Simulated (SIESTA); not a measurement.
C:

```
C
1.0
     2.52210    0.00000    0.00000
    -1.26105    2.18420    0.00000
     0.00000    0.00000    8.23710
C
8
Direct
  0.66667 0.33333 0.84375
  0.33333 0.66667 0.34375
  0.66667 0.33333 0.65625
  0.33333 0.66667 0.15625
  0.00000 0.00000 0.90625
  0.00000 0.00000 0.40625
  0.00000 0.00000 0.59375
  0.00000 0.00000 0.09375
```

This is a hexagonal form of diamond, not graphite.

Program: SIESTA 5.4.2. Alike in all runs: task band structure; no spin polarisation; cell as given; k mesh 12 × 12 × 4; smearing fermi-dirac 0.05 eV; grid cutoff 500 Ry; energy shift 0.002 Ry.

Q: Order these runs on this cell by their pressure, lowest first.
A. level B86bPBE; potentials or basis PseudoDojo 0.4 standard (PBE files), DZP (energy shift 0.002 Ry)
B. level PBE; potentials or basis PseudoDojo 0.4 standard (PBE files), TZ (energy shift 0.002 Ry)
C. level vdW-DF2; potentials or basis PseudoDojo 0.4 standard (PBE files), DZP (energy shift 0.002 Ry)

A: B (5.5 GPa), A (12.2 GPa), C (30.8 GPa).

Caveats: the basis of atomic orbitals isn't converged, which shifts pressures, moduli and gaps; the potentials were made for another functional, which shifts forces and pressure (some runs); the pressure on the cell as given is tens of GPa (some runs); the basis has no polarisation orbitals (some runs).

Wall time of the runs with 8 atoms in the input: PBE band structure, 73 s; B86bPBE band structure, 2.5 min; vdW-DF2 band structure, 3 min. They ran on one thread of Intel Xeon Platinum 8488C (Sapphire Rapids). Launch command of the longest: `siesta < C.fdf > C.out 2>&1`. The times give a sense of scale, and aren't a controlled comparison. The hosts were shared, so the times are rough.
